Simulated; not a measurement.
**Perturbing AlH3O3**

Base: an entry of the Crystallography Open Database (COD; perhaps a calculated or model structure) whose atoms were relaxed with PBE, the cell held.

```
Al H O
1.0
     5.06349    0.00000    0.00000
     0.00000    5.13972    0.00000
     0.00000    0.00000    7.25560
Al H O
4 12 12
Direct
  0.75182 0.49970 0.00036
  0.25182 0.00030 0.99964
  0.24818 0.99970 0.49964
  0.74818 0.50030 0.50036
  0.46489 0.79749 0.25332
  0.96489 0.70251 0.74668
  0.53511 0.29749 0.24668
  0.03511 0.20251 0.75332
  0.28599 0.54175 0.52026
  0.78599 0.95825 0.47974
  0.71401 0.04175 0.97974
  0.21401 0.45825 0.02026
  0.91958 0.83101 0.20141
  0.41958 0.66899 0.79859
  0.08042 0.33101 0.29859
  0.58042 0.16899 0.70141
  0.36741 0.96307 0.25007
  0.86741 0.53693 0.74993
  0.63259 0.46307 0.24993
  0.13259 0.03693 0.75007
  0.91541 0.82172 0.44095
  0.41541 0.67828 0.55905
  0.08459 0.32172 0.05905
  0.58459 0.17828 0.94095
  0.92642 0.81928 0.06407
  0.42642 0.68072 0.93593
  0.07358 0.31928 0.43593
  0.57358 0.18072 0.56407
```

Sites (sets of like atoms) are named by element and the number of their first atom in this list.

Computed with an electronic-structure code: DFT, PBE, plane waves and PAW, scalar-relativistic, 420 eV cutoff, Γ-centred 4×4×3 k-points, Fermi–Dirac smearing 0.02 eV.

Gradients in 10²¹ V/m², for some of the sites:

| site | atoms | V_zz base | η base | V_zz variant | η variant |
| --- | --- | --- | --- | --- | --- |
| Al1 | 1 | 0.65 | 0.56 | 0.65 | 0.67 |
| Al3 | 3 | 0.65 | 0.56 | 0.67 | 0.52 |
| Al4 | 4 | 0.65 | 0.56 | 0.64 | 0.52 |
| H5 | 5, 6, 8 | 3.51 | 0.09 | 3.51 | 0.09 |
| H13 | 13 | 2.91 | 0.09 | 2.41 | 0.10 |
| O17 | 17 | 10.28 | 0.85 | 10.32 | 0.85 |
| O18 | 18 | 10.28 | 0.85 | 10.29 | 0.84 |
| O21 | 21 | 8.06 | 0.84 | 7.97 | 0.81 |
| O23 | 23 | 8.06 | 0.84 | 8.05 | 0.83 |
| O24 | 24 | 8.06 | 0.84 | 8.03 | 0.84 |
| O25 | 25 | 8.77 | 0.85 | 8.93 | 0.84 |
| O26 | 26 | 8.77 | 0.85 | 8.79 | 0.85 |
| O27 | 27 | 8.77 | 0.85 | 8.75 | 0.85 |
| O28 | 28 | 8.77 | 0.85 | 8.76 | 0.85 |

(1) Which change was made?
A. atom 13 (H) moved by 0.05 Å along (-0.041, -0.020, 0.020) Å
B. x and y compressed by 3 %, ions at fixed fractional positions
C. volume scaled by 0.99, ions at fixed fractional positions

Results:

(1) A. It leaves 28 symmetry-distinct sites where the base has 7, which no other option does. The largest change of V_zz is on H13, from 2.91 to 2.41. The whole tensor moves most on O25, by 0.80 along its most changed direction. In per cent, |V_zz| changes by -1 to +3 on Al, -17 to 0 on H, -1 to +2 on O (all sites that start above 0.5). The table leaves out 11 of the 25 sites, with |V_zz| up to 10.29; their tensors move by 0.03 at most along any direction. The statements above cover all sites.

For the variant: The atoms aren't relaxed after the move (largest force 0.7 eV/Å).

Cost: 4 timed runs behind this (inputs of 28 atoms) needed 32 to 94 s of wall time each, on one thread of Arm Neoverse V2. Launch command: `dft run input.yaml --threads 1 --pin off --max-ram 3072MiB --backend cpu --events-out ev --progress --plain --runs-dir out`. The hosts were shared, and the program was a development build.
